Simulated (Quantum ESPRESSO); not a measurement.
# FeAs2 (Lollingite) (Pnnm) in Quantum ESPRESSO: band structure with PBEsol

Aim: the band structure of FeAs2 (Lollingite) with PBEsol.

Everything below comes from runs of Quantum ESPRESSO 7.5. Logs are shortened: lines on timing, memory, paths and dates and some standing lists are left out, and cuts for length are marked.

## 1. The structure

Symmetry: Pnnm, No. 58, orthorhombic system. The conventional cell has a = 5.301 Å, b = 5.986 Å, c = 2.882 Å, α = 90.00°, β = 90.00°, γ = 90.00°. Around As (site symmetry m) lie 3 Fe at 2.36 to 2.39 Å and 1 As at 2.49 Å. Fe (site symmetry 2/m) has 6 As at 2.36 to 2.39 Å as nearest neighbours.

## 2. Band structure, PBEsol, collinear spin, ferromagnetic start

Contents of pw.in:

```
&CONTROL
  calculation = 'scf'
  prefix = 'pwscf'
  outdir = './tmp'
  pseudo_dir = './pseudo'
  tprnfor = .true.
  tstress = .true.
  disk_io = 'low'
/
&SYSTEM
  ibrav = 0
  celldm(1) = 8
  nat = 6
  ntyp = 2
  ecutwfc = 56
  ecutrho = 448
  nbnd = 39
  occupations = 'smearing'
  smearing = 'fd'
  degauss = 0.00367493
  nspin = 2
  starting_magnetization(1) = 0
  starting_magnetization(2) = 0.1875
/
&ELECTRONS
  conv_thr = 1.2d-09
  electron_maxstep = 120
  mixing_beta = 0.3
/
ATOMIC_SPECIES
As    74.9216 as_pbesol_v1.uspp.F.UPF
Fe    55.8450 fe_pbesol_v1.5.uspp.F.UPF
CELL_PARAMETERS alat
  1.2522270164833   0.0000000000000   0.0000000000000
  0.0000000000000   1.4139403295981   0.0000000000000
  0.0000000000000   0.0000000000000   0.6808210795495
ATOMIC_POSITIONS crystal
As     0.3237000000    0.8624000000    0.5000000000
As     0.6763000000    0.1376000000    0.5000000000
As     0.8237000000    0.6376000000    0.0000000000
As     0.1763000000    0.3624000000    0.0000000000
Fe     0.5000000000    0.5000000000    0.5000000000
Fe     0.0000000000    0.0000000000    0.0000000000
K_POINTS automatic
5 5 9 0 0 0
```

Contents of bands.in:

```
&CONTROL
  calculation = 'bands'
  prefix = 'pwscf'
  outdir = './tmp'
  pseudo_dir = './pseudo'
  disk_io = 'low'
  verbosity = 'high'
/
&SYSTEM
  ibrav = 0
  celldm(1) = 8
  nat = 6
  ntyp = 2
  ecutwfc = 56
  ecutrho = 448
  nbnd = 39
  occupations = 'smearing'
  smearing = 'fd'
  degauss = 0.00367493
  nspin = 2
  starting_magnetization(1) = 0
  starting_magnetization(2) = 0.1875
/
&ELECTRONS
  conv_thr = 1d-08
  electron_maxstep = 120
  mixing_beta = 0.3
  diago_full_acc = .true.
  startingwfc = 'random'
/
ATOMIC_SPECIES
As    74.9216 as_pbesol_v1.uspp.F.UPF
Fe    55.8450 fe_pbesol_v1.5.uspp.F.UPF
CELL_PARAMETERS alat
  1.2522270164833   0.0000000000000   0.0000000000000
  0.0000000000000   1.4139403295981   0.0000000000000
  0.0000000000000   0.0000000000000   0.6808210795495
ATOMIC_POSITIONS crystal
As     0.3237000000    0.8624000000    0.5000000000
As     0.6763000000    0.1376000000    0.5000000000
As     0.8237000000    0.6376000000    0.0000000000
As     0.1763000000    0.3624000000    0.0000000000
Fe     0.5000000000    0.5000000000    0.5000000000
Fe     0.0000000000    0.0000000000    0.0000000000
K_POINTS crystal
60
 0.0000000000  0.0000000000  0.0000000000 1
 0.0000000000  0.0000000000  0.0833333333 1
 0.0000000000  0.0000000000  0.1666666667 1
 0.0000000000  0.0000000000  0.2500000000 1
 0.0000000000  0.0000000000  0.3333333333 1
 0.0000000000  0.0000000000  0.4166666667 1
 0.0000000000  0.0000000000  0.5000000000 1
 0.1666666667  0.0000000000  0.5000000000 1
 0.3333333333  0.0000000000  0.5000000000 1
 0.5000000000  0.0000000000  0.5000000000 1
 0.5000000000  0.0000000000  0.4285714286 1
 0.5000000000  0.0000000000  0.3571428571 1
 0.5000000000  0.0000000000  0.2857142857 1
 0.5000000000  0.0000000000  0.2142857143 1
 0.5000000000  0.0000000000  0.1428571429 1
 0.5000000000  0.0000000000  0.0714285714 1
 0.5000000000  0.0000000000  0.0000000000 1
 0.3333333333  0.0000000000  0.0000000000 1
 0.1666666667  0.0000000000  0.0000000000 1
 0.0000000000  0.0000000000  0.0000000000 1
 0.0000000000  0.1666666667  0.0000000000 1
 0.0000000000  0.3333333333  0.0000000000 1
 0.0000000000  0.5000000000  0.0000000000 1
 0.0000000000  0.5000000000  0.0714285714 1
 0.0000000000  0.5000000000  0.1428571429 1
 0.0000000000  0.5000000000  0.2142857143 1
 0.0000000000  0.5000000000  0.2857142857 1
 0.0000000000  0.5000000000  0.3571428571 1
 0.0000000000  0.5000000000  0.4285714286 1
 0.0000000000  0.5000000000  0.5000000000 1
 0.1250000000  0.5000000000  0.5000000000 1
 0.2500000000  0.5000000000  0.5000000000 1
 0.3750000000  0.5000000000  0.5000000000 1
 0.5000000000  0.5000000000  0.5000000000 1
 0.5000000000  0.5000000000  0.4375000000 1
 0.5000000000  0.5000000000  0.3750000000 1
 0.5000000000  0.5000000000  0.3125000000 1
 0.5000000000  0.5000000000  0.2500000000 1
 0.5000000000  0.5000000000  0.1875000000 1
 0.5000000000  0.5000000000  0.1250000000 1
 0.5000000000  0.5000000000  0.0625000000 1
 0.5000000000  0.5000000000  0.0000000000 1
 0.3750000000  0.5000000000  0.0000000000 1
 0.2500000000  0.5000000000  0.0000000000 1
 0.1250000000  0.5000000000  0.0000000000 1
 0.0000000000  0.5000000000  0.0000000000 1
 0.5000000000  0.0000000000  0.0000000000 1
 0.5000000000  0.1250000000  0.0000000000 1
 0.5000000000  0.2500000000  0.0000000000 1
 0.5000000000  0.3750000000  0.0000000000 1
 0.5000000000  0.5000000000  0.0000000000 1
 0.0000000000  0.5000000000  0.5000000000 1
 0.0000000000  0.3750000000  0.5000000000 1
 0.0000000000  0.2500000000  0.5000000000 1
 0.0000000000  0.1250000000  0.5000000000 1
 0.0000000000  0.0000000000  0.5000000000 1
 0.5000000000  0.0000000000  0.5000000000 1
 0.5000000000  0.1666666667  0.5000000000 1
 0.5000000000  0.3333333333  0.5000000000 1
 0.5000000000  0.5000000000  0.5000000000 1
```

Potentials or basis: GBRV 1.5 PBEsol.

The run is started by

```console
$ OMP_NUM_THREADS=1 mpirun -n 2 pw.x -nk 2 -in pw.in > pw.out
$ OMP_NUM_THREADS=1 mpirun -n 2 pw.x -nk 2 -in bands.in > bands.out
```

pw.out:

```text
This program is part of the open-source Quantum ESPRESSO suite
     for quantum simulation of materials; please cite
[... 13 lines left out ...]
     --------------------
     sticks:   dense  smooth     PW     G-vecs:    dense   smooth      PW
     Sum        4039    2003    589                98735    34907    5495

     Using Slab Decomposition

     bravais-lattice index     =            0
     lattice parameter (alat)  =       8.0000  a.u.
     unit-cell volume          =     617.1875 (a.u.)^3
     number of atoms/cell      =            6
     number of atomic types    =            2
     number of electrons       =        52.00
     number of Kohn-Sham states=           39
     kinetic-energy cutoff     =      56.0000  Ry
     charge density cutoff     =     448.0000  Ry
     scf convergence threshold =      1.2E-09
     mixing beta               =       0.3000
     number of iterations used =            8  plain     mixing
     Exchange-correlation= SLA  PW   PSX  PSC
                           (   1   4  10   8   0   0   0)

     celldm(1)=   8.000000  celldm(2)=   0.000000  celldm(3)=   0.000000
     celldm(4)=   0.000000  celldm(5)=   0.000000  celldm(6)=   0.000000

     crystal axes: (cart. coord. in units of alat)
               a(1) = (   1.252227   0.000000   0.000000 )
               a(2) = (   0.000000   1.413940   0.000000 )
               a(3) = (   0.000000   0.000000   0.680821 )

     reciprocal axes: (cart. coord. in units 2 pi/alat)
               b(1) = (  0.798577  0.000000  0.000000 )
               b(2) = (  0.000000  0.707243  0.000000 )
               b(3) = (  0.000000  0.000000  1.468815 )

     PseudoPot. # 1 for As read from file:
     as_pbesol_v1.uspp.F.UPF
     Pseudo is Ultrasoft + core correction, Zval =  5.0
     Generated by new atomic code, or converted to UPF format
     Using radial grid of  875 points,  6 beta functions with:
                l(1) =   0
                l(2) =   0
                l(3) =   1
                l(4) =   1
                l(5) =   2
                l(6) =   2
     Q(r) pseudized with  8 coefficients,  rinner =    1.300   1.300   1.300
                                                       1.300   1.300

     PseudoPot. # 2 for Fe read from file:
     fe_pbesol_v1.5.uspp.F.UPF
     Pseudo is Ultrasoft + core correction, Zval = 16.0
     Generated by new atomic code, or converted to UPF format
     Using radial grid of  861 points,  6 beta functions with:
                l(1) =   0
                l(2) =   0
                l(3) =   1
                l(4) =   1
                l(5) =   2
                l(6) =   2
     Q(r) pseudized with  8 coefficients,  rinner =    1.000   1.000   1.000
                                                       1.000   1.000

     atomic species   valence    mass     pseudopotential
     As                5.00    74.92160     As( 1.00)
     Fe               16.00    55.84500     Fe( 1.00)

     Starting magnetic structure
     atomic species   magnetization
     As              0.000
     Fe              0.188

      8 Sym. Ops., with inversion, found ( 4 have fractional translation)

   Cartesian axes

     site n.     atom                  positions (alat units)
         1        As     tau(   1) = (   0.4053459   1.2193821   0.3404105  )
         2        As     tau(   2) = (   0.8468811   0.1945582   0.3404105  )
         3        As     tau(   3) = (   1.0314594   0.9015284   0.0000000  )
         4        As     tau(   4) = (   0.2207676   0.5124120   0.0000000  )
         5        Fe     tau(   5) = (   0.6261135   0.7069702   0.3404105  )
         6        Fe     tau(   6) = (   0.0000000   0.0000000   0.0000000  )

     number of k points=    45  Fermi-Dirac smearing, width (Ry)=  0.0037
                       cart. coord. in units 2pi/alat
        k(    1) = (   0.0000000   0.0000000   0.0000000), wk =   0.0044444
        k(    2) = (   0.0000000   0.0000000   0.1632016), wk =   0.0088889
        k(    3) = (   0.0000000   0.0000000   0.3264033), wk =   0.0088889
        k(    4) = (   0.0000000   0.0000000   0.4896049), wk =   0.0088889
        k(    5) = (   0.0000000   0.0000000   0.6528065), wk =   0.0088889
        k(    6) = (   0.0000000   0.1414487   0.0000000), wk =   0.0088889
[... 37 lines left out ...]
        k(   44) = (   0.3194309   0.2828974   0.4896049), wk =   0.0355556
        k(   45) = (   0.3194309   0.2828974   0.6528065), wk =   0.0355556

     Dense  grid:    98735 G-vectors     FFT dimensions: (  72,  80,  40)

     Smooth grid:    34907 G-vectors     FFT dimensions: (  48,  54,  30)

     Check: negative core charge=   -0.000006
     Generating pointlists ...
     new r_m :   0.2302 (alat units)  1.8412 (a.u.) for type    1
     new r_m :   0.2302 (alat units)  1.8412 (a.u.) for type    2

     Initial potential from superposition of free atoms

     starting charge      49.9991, renormalised to      52.0000
     Starting wfcs are   42 randomized atomic wfcs

     Self-consistent Calculation

     iteration #  1     ecut=    56.00 Ry     beta= 0.30
     Davidson diagonalization with overlap
     ethr =  1.00E-02,  avg # of iterations =  5.6

     total energy              =    -660.31415650 Ry
     estimated scf accuracy    <       0.77610470 Ry

     total magnetization       =     2.45 Bohr mag/cell
     absolute magnetization    =     4.05 Bohr mag/cell
[... 168 lines left out ...]
     total magnetization       =    -0.00 Bohr mag/cell
     absolute magnetization    =     0.00 Bohr mag/cell

     iteration # 19     ecut=    56.00 Ry     beta= 0.30
     Davidson diagonalization with overlap
     ethr =  9.71E-12,  avg # of iterations =  5.6

     Magnetic moment per site  (integrated on atomic sphere of radius R)
     atom   1 (R=0.230)  charge=  2.4610  magn=  0.0000
     atom   2 (R=0.230)  charge=  2.4610  magn=  0.0000
     atom   3 (R=0.230)  charge=  2.4610  magn=  0.0000
     atom   4 (R=0.230)  charge=  2.4610  magn=  0.0000
     atom   5 (R=0.230)  charge= 14.2860  magn= -0.0000
     atom   6 (R=0.230)  charge= 14.2860  magn= -0.0000

     End of self-consistent calculation

 ------ SPIN UP ------------

          k = 0.0000 0.0000 0.0000 (  4381 PWs)   bands (ev):

   -74.6896 -74.6896 -41.0627 -41.0623 -41.0092 -41.0084 -40.6728 -40.6715
    -2.9696  -0.4317   0.5561   1.0363   5.1591   6.1000   7.3519   7.8603
     8.1867   8.7281   9.7954  10.1836  10.3368  10.3559  10.8391  11.2066
    11.2326  11.3189  13.0353  13.9180  15.6358  16.1861  16.1918  16.3604
    17.7361  17.8671  18.1822  19.8627  20.4021  22.4650  23.0747

          k = 0.0000 0.0000 0.1632 (  4351 PWs)   bands (ev):
[... 345 lines left out ...]
   -74.6851 -74.6851 -41.1196 -41.1196 -41.0016 -41.0016 -40.6670 -40.6670
     0.6148   0.7254   2.5565   2.5927   5.5367   5.7627   6.3903   6.5434
     8.5567   8.7004   8.9695   9.0663   9.8479  10.1581  10.5906  10.6251
    11.1699  11.2633  11.9920  12.0628  13.5689  13.6746  14.4961  14.8357
    15.4951  15.8880  17.4509  17.8262  18.5782  18.7882  19.2361

 ------ SPIN DOWN ----------

          k = 0.0000 0.0000 0.0000 (  4381 PWs)   bands (ev):

   -74.6897 -74.6897 -41.0628 -41.0625 -41.0092 -41.0085 -40.6728 -40.6716
    -2.9695  -0.4316   0.5561   1.0363   5.1591   6.1000   7.3519   7.8603
     8.1868   8.7281   9.7953  10.1836  10.3368  10.3558  10.8390  11.2066
    11.2324  11.3188  13.0353  13.9181  15.6358  16.1861  16.1918  16.3604
    17.7361  17.8671  18.1822  19.8627  20.4021  22.4650  23.0748

          k = 0.0000 0.0000 0.1632 (  4351 PWs)   bands (ev):
[... 345 lines left out ...]
   -74.6852 -74.6852 -41.1198 -41.1198 -41.0017 -41.0016 -40.6671 -40.6670
     0.6148   0.7255   2.5565   2.5928   5.5368   5.7627   6.3903   6.5434
     8.5567   8.7004   8.9696   9.0663   9.8479  10.1581  10.5905  10.6250
    11.1699  11.2632  11.9919  12.0627  13.5689  13.6747  14.4962  14.8357
    15.4951  15.8881  17.4509  17.8262  18.5782  18.7882  19.2362

     the Fermi energy is    11.5722 ev

!    total energy              =    -660.46502280 Ry
     estimated scf accuracy    <          9.3E-10 Ry
     smearing contrib. (-TS)   =      -0.00020152 Ry
     internal energy E=F+TS    =    -660.46482128 Ry

     The total energy is F=E-TS. E is the sum of the following terms:
     one-electron contribution =    -376.55746893 Ry
     hartree contribution      =     213.79842720 Ry
     xc contribution           =    -183.20106363 Ry
     ewald contribution        =    -314.50471592 Ry

     total magnetization       =    -0.00 Bohr mag/cell
     absolute magnetization    =     0.00 Bohr mag/cell

     convergence has been achieved in  19 iterations

     Forces acting on atoms (cartesian axes, Ry/au):

     atom    1 type  1   force =    -0.01175331   -0.00665792    0.00000000
     atom    2 type  1   force =     0.01175331    0.00665792    0.00000000
     atom    3 type  1   force =    -0.01175331    0.00665792   -0.00000000
     atom    4 type  1   force =     0.01175331   -0.00665792    0.00000000
     atom    5 type  2   force =     0.00000000    0.00000000   -0.00000000
     atom    6 type  2   force =     0.00000000    0.00000000    0.00000000

     Total force =     0.027016     Total SCF correction =     0.000006

     Computing stress (Cartesian axis) and pressure

          total   stress  (Ry/bohr**3)                   (kbar)     P=      -49.52
  -0.00034656   0.00000000   0.00000000          -50.98        0.00        0.00
   0.00000000  -0.00033625   0.00000000            0.00      -49.46        0.00
   0.00000000   0.00000000  -0.00032707            0.00        0.00      -48.11

=------------------------------------------------------------------------------=
   JOB DONE.
=------------------------------------------------------------------------------=
```

Run time: 9.7 min. Hardware: 2 MPI ranks of AMD EPYC 7R43 (Zen 3), shared host; peak memory 0.76 GiB.

What came out:

* Free energy: -8986.0844 eV
* Pressure: -5.0 GPa
* Largest force: 0.347 eV/Å
* Band gap on the k mesh: 0.30 eV, indirect (least direct gap 0.52 eV)
* Band gap along the path: 0.29 eV, indirect (least direct gap 0.61 eV)
* Net moment: 0.00 μB per cell
* Absolute moment: 0.00 μB per cell
* Valence electrons inside the program's atomic spheres: As 2.46; Fe 14.29

Forces in eV/Å, atoms in the order of the input:
```
As  -0.302 -0.171  0.000
As   0.302  0.171  0.000
As  -0.302  0.171  0.000
As   0.302 -0.171  0.000
Fe   0.000  0.000  0.000
Fe   0.000  0.000  0.000
```

Stress tensor (GPa, compression positive):
```
-5.10  0.00  0.00
 0.00 -4.95  0.00
 0.00  0.00 -4.81
```

Levels at the corners of the path, in eV from the valence-band top:
Spin up:
```
point  band 23  band 24  band 25  band 26  band 27  band 28  band 29  band 30
    Γ    -0.55    -0.19    -0.16    -0.07     1.64     2.53     4.24     4.79
    X    -0.93    -0.93    -0.33    -0.33     0.58     0.58     1.90     1.90
    S    -0.90    -0.90    -0.44    -0.44     0.86     0.86     1.79     1.79
    Y    -0.59    -0.59    -0.16    -0.16     3.19     3.19     3.64     3.64
    Γ    -0.55    -0.19    -0.16    -0.07     1.64     2.53     4.24     4.79
    Z    -0.24    -0.24    -0.20    -0.20     2.43     2.43     2.95     2.95
    U    -0.94    -0.94    -0.39    -0.39     0.56     0.56     0.91     0.91
    R    -0.80    -0.80    -0.03    -0.03     0.62     0.62     2.47     2.47
    T    -1.04    -1.04    -0.12    -0.12     1.38     1.38     4.34     4.34
    Z    -0.24    -0.24    -0.20    -0.20     2.43     2.43     2.95     2.95
    Y    -0.59    -0.59    -0.16    -0.16     3.19     3.19     3.64     3.64
    T    -1.04    -1.04    -0.12    -0.12     1.38     1.38     4.34     4.34
    U    -0.94    -0.94    -0.39    -0.39     0.56     0.56     0.91     0.91
    X    -0.93    -0.93    -0.33    -0.33     0.58     0.58     1.90     1.90
    S    -0.90    -0.90    -0.44    -0.44     0.86     0.86     1.79     1.79
    R    -0.80    -0.80    -0.03    -0.03     0.62     0.62     2.47     2.47
```
Spin down:
| point | band 23 | band 24 | band 25 | band 26 | band 27 | band 28 | band 29 | band 30 |
| --- | --- | --- | --- | --- | --- | --- | --- | --- |
| Γ | -0.55 | -0.19 | -0.16 | -0.07 | 1.64 | 2.53 | 4.24 | 4.79 |
| X | -0.93 | -0.93 | -0.33 | -0.33 | 0.58 | 0.58 | 1.90 | 1.90 |
| S | -0.90 | -0.90 | -0.44 | -0.44 | 0.86 | 0.86 | 1.79 | 1.79 |
| Y | -0.59 | -0.59 | -0.16 | -0.16 | 3.19 | 3.19 | 3.64 | 3.64 |
| Γ | -0.55 | -0.19 | -0.16 | -0.07 | 1.64 | 2.53 | 4.24 | 4.79 |
| Z | -0.24 | -0.24 | -0.20 | -0.20 | 2.43 | 2.43 | 2.95 | 2.95 |
| U | -0.94 | -0.94 | -0.39 | -0.39 | 0.56 | 0.56 | 0.91 | 0.91 |
| R | -0.80 | -0.80 | -0.03 | -0.03 | 0.62 | 0.62 | 2.47 | 2.47 |
| T | -1.04 | -1.04 | -0.12 | -0.12 | 1.38 | 1.38 | 4.34 | 4.34 |
| Z | -0.24 | -0.24 | -0.20 | -0.20 | 2.43 | 2.43 | 2.95 | 2.95 |
| Y | -0.59 | -0.59 | -0.16 | -0.16 | 3.19 | 3.19 | 3.64 | 3.64 |
| T | -1.04 | -1.04 | -0.12 | -0.12 | 1.38 | 1.38 | 4.34 | 4.34 |
| U | -0.94 | -0.94 | -0.39 | -0.39 | 0.56 | 0.56 | 0.91 | 0.91 |
| X | -0.93 | -0.93 | -0.33 | -0.33 | 0.58 | 0.58 | 1.90 | 1.90 |
| S | -0.90 | -0.90 | -0.44 | -0.44 | 0.86 | 0.86 | 1.79 | 1.79 |
| R | -0.80 | -0.80 | -0.03 | -0.03 | 0.62 | 0.62 | 2.47 | 2.47 |

Caveat: the starting moments collapsed, and a magnetic state may lie lower.
